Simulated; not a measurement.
**TaF3: response to equal strain of all cell vectors**

One table from this session's results is given with a row withheld; the runs are named, their logs left out.

Computed with an electronic-structure code (DFT PBEsol, scalar-relativistic, plane waves, PAW, unless a step's input says otherwise).

4 further runs of the same task are left out: 4 set aside as unsound or not needed.

**The starting structure**

Symmetry: Pm-3m, No. 221, cubic system. The conventional cell has a = 4.076 Å, b = 4.076 Å, c = 4.076 Å, α = 90.00°, β = 90.00°, γ = 90.00°. Ta (site symmetry m-3m) has 6 F at 2.04 Å in its first shell of neighbours. Around F (site symmetry 4/mmm) lie 2 Ta at 2.04 Å.

As a file:

```
CELL_PARAMETERS angstrom
4.07551 0.00000 0.00000
0.00000 4.07551 0.00000
0.00000 0.00000 4.07551
ATOMIC_POSITIONS crystal
Ta 0.00000 0.00000 0.00000
F 0.50000 0.00000 0.00000
F 0.00000 0.50000 0.00000
F 0.00000 0.00000 0.50000
```

It is the result of an earlier relaxation at this level (volume 16.92 Å³/atom; gap on the mesh: none (metal)).

The unstrained cell comes from an earlier run at this level (4 atoms, E(σ→0) -12208.9164 eV, gap none (metal)).

Set-up of the first run:

Contents of input.yaml:

```yaml
crystal:
  lattice:
    - [3.9940035632, 0.0, 0.0]
    - [0.0, 3.9940035632, 0.0]
    - [0.0, 0.0, 3.9940035632]
  atoms:
    - { symbol: Ta, position: [0.0, 0.0, 0.0] }
    - { symbol: F, position: [0.5, 0.0, 0.0] }
    - { symbol: F, position: [0.0, 0.5, 0.0] }
    - { symbol: F, position: [0.0, 0.0, 0.5] }
basis:
  ecutwfc: 420
kpoints:
  mp_grid: { grid: [14, 14, 14] }
hamiltonian:
  xc: pbesol
scf:
  occupations: { method: gaussian, width: 0.1 }
output:
  forces: true
  stress: true
  eigenvalues: true
```

Started as:

```console
$ dft run input.yaml --threads 1 --pin off --max-ram 2560MiB --backend cpu --events-out ev --progress --plain --runs-dir out
```

Steps of the session up to this table: The cell strained by -2.0 %; At +2.0 %; The cell strained by -4.0 %; At +4.0 %; At -6.0 %; At +6.0 %.

One of the session's tables, all rows but one given; the rest of the session is left out.

Lengths are those of the vectors of the cell that was run; stresses in GPa:

| strain (%) | ΔE (meV/atom) | a (Å) | b (Å) | c (Å) |
| --- | --- | --- | --- | --- |
| -6.0 | 245.6 | 3.831 | 3.831 | 3.831 |
| -4.0 | 101.4 | 3.912 | 3.912 | 3.912 |
| -2.0 | ? | ? | ? | ? |
| +0.0 | 0.0 | 4.076 | 4.076 | 4.076 |
| +2.0 | 20.6 | 4.157 | 4.157 | 4.157 |
| +4.0 | 76.8 | 4.239 | 4.239 | 4.239 |
| +6.0 | 161.3 | 4.320 | 4.320 | 4.320 |

**Question.** Estimate the row for strain (%) = -2.0.

Worked estimate for «ΔE (meV/atom)». A straight line through the neighbours (-4.0, 101.4) and (0.0, 0.0) gives 101.4 + (0.0 − 101.4) × (-2.0 + 4.0) / (0.0 + 4.0) = 50.7; a parabola fitted to 4 rows on both sides gives 23.2.

As computed: ΔE (meV/atom): 23.5; a (Å): 3.994; b (Å): 3.994; c (Å): 3.994. In «ΔE (meV/atom)» the line misses by +27.2 and the parabola by -0.3.

ΔE is over the unstrained cell. Stress in GPa, positive in compression, on the Cartesian axes of the input. 

To keep in mind: Warnings in the runs' records: xc potential rough in thin density.

Wall time of the runs with 4 atoms in the input: PBEsol single point (7 runs), 9.4 to 13 s each; PBEsol cell relaxation, 18 s. They ran on one thread of Arm Neoverse V1. Each time covers all that its run computed. The hosts were shared, and the program was a development build.
